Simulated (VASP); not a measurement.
# NbH2 (Fm-3m) in VASP: notebook

The runs below take NbH2 through single point, with PBE.

All numbers are computed with VASP 6.6.1; they aren't measurements. Logs are shortened: lines on timing, memory, paths and dates and some standing lists are left out, and cuts for length are marked.

### 1 The structure

Symmetry: Fm-3m, No. 225, cubic system. The conventional cell has a = 4.563 Å, b = 4.563 Å, c = 4.563 Å, α = 90.00°, β = 90.00°, γ = 90.00°. Nb (site symmetry m-3m) has 8 H at 1.98 Å as nearest neighbours. H (site symmetry -43m) has 4 Nb at 1.98 Å as nearest neighbours.

### 2 Single point, PBE

Contents of INCAR:

```
SYSTEM = NbH2
PREC     = Accurate       ! precision mode
ENCUT    = 450            ! plane-wave cutoff, eV
EDIFF    = 1E-6           ! SCF threshold, eV
ISMEAR   = -1             ! smearing method
SIGMA    = 0.15           ! smearing width, eV
LREAL    = .FALSE.        ! projectors in reciprocal space
LASPH    = .TRUE.         ! aspherical terms in the spheres
NELM     = 100            ! most SCF steps
ALGO     = Normal         ! electronic algorithm
ISIF     = 2              ! what is computed and relaxed
LWAVE    = .FALSE.        ! write WAVECAR
LCHARG   = .FALSE.        ! write CHGCAR
GGA      = PE             ! functional
ADDGRID  = .FALSE.
```

Contents of KPOINTS:

```
Automatic mesh
0
G
  13 13 13
  0 0 0
```

Contents of POSCAR:

```
NbH2
1.0
    0.0000000000      2.2815000000      2.2815000000
    2.2815000000      0.0000000000      2.2815000000
    2.2815000000      2.2815000000      0.0000000000
Nb H
1 2
Direct
    0.0024570000     -0.0038000000      0.0209360000
    0.7672060000      0.7617910000      0.7088750000
    0.2412590000      0.2701910000      0.2390720000
```

Potentials or basis: VASP PAW PBE potentials, release 64 (Nb_sv, H).

Started as:

```bash
$ cat potpaw_PBE.64/Nb_sv/POTCAR potpaw_PBE.64/H/POTCAR > POTCAR
$ mpirun -np 1 vasp_std > vasp.out
```

OUTCAR:

```text
SYSTEM = NbH2
   PREC = Accurate
   ENCUT = 450
   EDIFF = 1E-6
   ISMEAR = -1
   LREAL = .FALSE.
   LASPH = .TRUE.
   NELM = 100
   ISIF = 2
   GGA = PE

 Found   1099 irreducible k-points:

 Following reciprocal coordinates:
            Coordinates               Weight
  0.000000  0.000000  0.000000      1.000000
  0.076923  0.000000  0.000000      2.000000
  0.000000  0.076923  0.000000      2.000000
  0.000000  0.000000  0.076923      2.000000
  0.076923  0.076923  0.076923      2.000000
  0.153846  0.000000  0.000000      2.000000
   k-points           NKPTS =   1099   k-points in BZ     NKDIM =   1099   number of bands    NBANDS=     11
   number of dos      NEDOS =    301   number of ions     NIONS =      3
   total plane-waves  NPLWV =  13824
   dimension x,y,z NGX =    24 NGY =   24 NGZ =   24
   dimension x,y,z NGXF=    48 NGYF=   48 NGZF=   48
   ions per type =               1   2
   NGX,Y,Z   is equivalent  to a cutoff of  12.37, 12.37, 12.37 a.u.
   NGXF,Y,Z  is equivalent  to a cutoff of  24.73, 24.73, 24.73 a.u.
 SYSTEM =  NbH2
   PREC   = accura    normal or accurate (medium, high low for compatibility)
   ISTART =      0    job   : 0-new  1-cont  2-samecut
   ICHARG =      2    charge: 1-file 2-atom 10-const
   ISPIN  =      1    spin polarized calculation?
   LNONCOLLINEAR =      F non collinear calculations
   LSORBIT =      F    spin-orbit coupling
   LASPH  =      T    aspherical Exc in radial PAW
   ENCUT  =  450.0 eV  33.07 Ry    5.75 a.u.   5.58  5.58  5.58*2*pi/ulx,y,z
   NELM   =    100;   NELMIN=  2; NELMDL= -5     # of ELM steps
   EDIFF  = 0.1E-05   stopping-criterion for ELM
   LREAL  =      F    real-space projection
[... 7 lines left out ...]
   TEBEG  =    0.0;   TEEND  =   0.0 temperature during run
   PSTRESS=    0.0 pullay stress
   NELECT =      15.0000    total number of electrons
   NUPDOWN=      -1.0000    fix difference up-down
   EMIN   =  10.00;   EMAX   =-10.00  energy-range for DOS
   EFERMI =   0.00;   METHOD = LEGACY
   ISMEAR =    -1;   SIGMA  =   0.15  broadening in eV -4-tet -1-fermi 0-gaus
   EFERMI_NEDOS =   21; number of points for ismear=-14 and -15
   IALGO  =     38    algorithm
   IMIX   =      4    mixing-type and parameters
     AMIX     =   0.40;   BMIX     =  1.00
     AMIX_MAG =   1.60;   BMIX_MAG =  1.00
  volume/ion in A,a.u.               =       7.92        53.43
  Fermi-wavevector in a.u.,A,eV,Ry     =   1.404564  2.654241 26.841563  1.972799
  Thomas-Fermi vector in A             =   2.527113
   LORBIT       =      0    0 simple, 1 ext, 2 COOP (PROOUT), +10 PAW based schemes
   GGA     = PE    functional components
   LHFCALC =     F    Hartree Fock is set to
   AEXX    =    0.0000 exact exchange contribution
   IVDW    =     0    specifies the selected vdW correction
   LEPSILON=     F    determine dielectric tensor
   LRPA    =     F    only Hartree local field effects (RPA)
 non-spin polarized calculation
  energy-cutoff  :      450.00
  volume of cell :       23.75
 maximum number of plane-waves:       533
   NGX = 11   NGY = 11   NGZ = 11

 number of electron      15.0000000 magnetization

 Free energy of the ion-electron system (eV)
  ---------------------------------------------------
  ext. energy  EPLUGINS =         0.00000000
  ---------------------------------------------------
  free energy    TOTEN  =       -17.66082399 eV

  energy without entropy =      -17.58100200  energy(sigma->0) =      -17.62091299

 E-fermi :   9.9294     XC(G=0): -12.0144

 val. band max:        9.9294110022   @ k =  -0.4615   0.3077  -0.4615
 cond. band min:       9.9301428767   @ k =   0.2308   0.0000  -0.3846
 fundamental gap:      0.0007318745
 Fermi energy:         9.9294368878

 k-point     1 :       0.0000    0.0000    0.0000
  band No.  band energies     occupation
      1     -45.4683      2.00000
      2     -21.2577      2.00000
      3     -21.2404      2.00000
      4     -21.2314      2.00000
      5      -0.7244      2.00000
      6       7.5533      2.00000
      7       8.6302      1.99965
      8       8.6551      1.99959
      9       9.8690      1.19887
     10      11.2048      0.00041
     11      11.2110      0.00039

 k-point     2 :       0.0769    0.0000    0.0000
  band No.  band energies     occupation
      1     -45.4636      2.00000
      2     -21.2773      2.00000
      3     -21.2580      2.00000
      4     -21.2446      2.00000
      5      -0.5689      2.00000
      6       6.9308      2.00000
      7       8.6159      1.99969
      8       8.7142      1.99939
      9      10.7917      0.00635
     10      11.1386      0.00063
     11      11.1467      0.00060

 k-point     3 :       0.0000    0.0769    0.0000
  band No.  band energies     occupation
      1     -45.4635      2.00000
      2     -21.2869      2.00000
      3     -21.2570      2.00000
      4     -21.2369      2.00000
      5      -0.5619      2.00000
      6       6.8861      2.00000
      7       8.6296      1.99966
      8       8.7364      1.99930
      9      10.8153      0.00543
     10      11.1381      0.00063
     11      11.1435      0.00061

 k-point     4 :       0.0000    0.0000    0.0769
  band No.  band energies     occupation
      1     -45.4635      2.00000
      2     -21.2994      2.00000
      3     -21.2456      2.00000
      4     -21.2364      2.00000
      5      -0.5570      2.00000
      6       6.8269      2.00000
      7       8.7151      1.99939
      8       8.7336      1.99931
      9      10.8058      0.00578
     10      11.1350      0.00065
     11      11.1404      0.00062

 k-point     5 :       0.0769    0.0769    0.0769
  band No.  band energies     occupation
      1     -45.4635      2.00000
      2     -21.2817      2.00000
      3     -21.2593      2.00000
      4     -21.2393      2.00000
      5      -0.5661      2.00000
      6       6.9059      2.00000
      7       8.6385      1.99963
      8       8.7188      1.99938
      9      10.7956      0.00619
     10      11.1396      0.00063
     11      11.1446      0.00061

 k-point     6 :       0.1538    0.0000    0.0000
  band No.  band energies     occupation
      1     -45.4503      2.00000
      2     -21.3854      2.00000
      3     -21.2744      2.00000
      4     -21.2583      2.00000
      5      -0.1356      2.00000
      6       5.9237      2.00000
      7       8.7775      1.99908
      8       8.8954      1.99797
      9      11.0150      0.00144
     10      11.0408      0.00121
     11      12.3587      0.00000

 [... further k-points ...]

------------------------ aborting loop because EDIFF is reached ----------------------------------------

  FORCE on cell =-STRESS in cart. coord.  units (eV):
  Direction    XX          YY          ZZ          XY          YZ          ZX
  --------------------------------------------------------------------------------------
  -------------------------------------------------------------------------------------
  Total        0.1144657      0.0442750      0.1550469      0.3512001     -0.5408630     -0.1654202
  in kB        7.7213756      2.9866075     10.4588129     23.6904788    -36.4843321    -11.1585499
  external PRESSURE =       7.0555987 kB  Pullay stress =       0.0000000 kB

 VOLUME and BASIS-vectors are now :
 -----------------------------------------------------------------------------
  energy-cutoff  :      450.00
  volume of cell :       23.75
      direct lattice vectors                 reciprocal lattice vectors
     0.000000000  2.281500000  2.281500000    -0.219154065  0.219154065  0.219154065
     2.281500000  0.000000000  2.281500000     0.219154065 -0.219154065  0.219154065
     2.281500000  2.281500000  0.000000000     0.219154065  0.219154065 -0.219154065

 POSITION                                       TOTAL-FORCE (eV/Angst)
 -----------------------------------------------------------------------------------
      2.32060      0.05337      2.27844        -0.638900     -1.015147      0.621078
      3.35532      3.36768      3.48841         0.677450      0.627528     -0.555882
      1.16188      1.09588      1.16687        -0.038550      0.387619     -0.065196
 -----------------------------------------------------------------------------------
    total drift:                                0.000010     -0.000038      0.000025

  FREE ENERGIE OF THE ION-ELECTRON SYSTEM (eV)
  ---------------------------------------------------
  free  energy   TOTEN  =       -17.6608239877 eV

  energy  without entropy=      -17.5810019978  energy(sigma->0) =      -17.62091299
```

stdout:

```text
POSCAR found type information on POSCAR NbH
 POSCAR found :  2 types and       3 ions
 scaLAPACK will be used
 LDA part: xc-table for (Slater+PW92), standard interpolation
 POSCAR, INCAR and KPOINTS ok, starting setup
 FFT: planning ... GRIDC
 FFT: planning ... GRID_SOFT
 FFT: planning ... GRID
 WAVECAR not read
 entering main loop
```

Wall time 2.4 min (1 thread of Intel Xeon Platinum 8259CL at 2.50GHz (Skylake/Cascade Lake), shared host); peak memory 0.36 GiB.

These settings aren't checked as converged: the numbers below hold their error.

Results:

| Item | Value |
| --- | --- |
| Free energy | -17.6608 eV |
| Pressure | 0.7 GPa |
| Largest force | 1.351 eV/Å |
| Band gap on the k mesh | none (metal or under the smearing width) |

### 3 Single point, PBE

INCAR, as its differences from that of step 2:

```diff
@@ -2,5 +2,5 @@
 PREC     = Accurate       ! precision mode
-ENCUT    = 450            ! plane-wave cutoff, eV
+ENCUT    = 550            ! plane-wave cutoff, eV
 EDIFF    = 1E-6           ! SCF threshold, eV
-ISMEAR   = -1             ! smearing method
+ISMEAR   = 1              ! smearing method
 SIGMA    = 0.15           ! smearing width, eV
```

KPOINTS is that of step 2.

Contents of POSCAR:

```
NbH2
1.0
    0.0000000000      2.2815000000      2.2815000000
    2.2815000000      0.0000000000      2.2815000000
    2.2815000000      2.2815000000      0.0000000000
Nb H
1 2
Direct
    0.0000000000      0.0000000000      0.0000000000
    0.7500000000      0.7500000000      0.7500000000
    0.2500000000      0.2500000000      0.2500000000
```

Potentials or basis: VASP PAW PBE potentials, release 64 (Nb_sv, H).

Started as:

```bash
$ cat potpaw_PBE.64/Nb_sv/POTCAR potpaw_PBE.64/H/POTCAR > POTCAR
$ mpirun -np 1 vasp_std > vasp.out
```

Run time: 27 s. Hardware: 1 thread of Intel Xeon Platinum 8259CL at 2.50GHz (Skylake/Cascade Lake), shared host; peak memory 0.17 GiB.

The run converged, but some of its settings lie outside the range that counts as converged, so its numbers aren't taken as properties of the crystal.

What came out:

```yaml
Free_energy: -17.7217 eV
Pressure: -0.8 GPa
Band_gap_on_the_k_mesh: none (metal or under the smearing width)
```

### 4 The reference run

An earlier run on the cell as given: functional PBE; potentials or basis VASP PAW PBE potentials, release 64 (Nb_sv, H); cutoff 520 eV; k mesh 10 × 10 × 10; occupations fermi-dirac, width 0.05 eV; no spin polarisation.

* Pressure: -0.9 GPa
* Band gap on the k mesh: none (metal or under the smearing width)
